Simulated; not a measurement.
# SiC with Ca replacing C: what each run costs

SiC with Ca replacing C, cell charge -2. Cell: 48 atoms, space group P3m1, a = 6.190 Å, b = 6.190 Å, c = 15.170 Å, α = 90.00°, β = 90.00°, γ = 120.00°.

All runs are DFT with the program on 1 thread of Intel Xeon 6975P-C (Granite Rapids) (x86_64; 4 cores open to the job, memory cap 3.0 GiB, no GPU), a shared host.

(1) Rank the runs by wall time, shortest first.
A. single point, PBE, 420 eV, 4×4×2 k-points, smearing 0.01 eV
B. relaxation of the ions, PBE, 420 eV, 4×4×2 k-points, smearing 0.01 eV
C. single point at relaxed positions, r2SCAN, 500 eV, 4×4×2 k-points, smearing 0.01 eV

Answers

(1) A (51 s, 1.1 GiB), C (94 s, 2 GiB), B (6 min, 1.2 GiB).
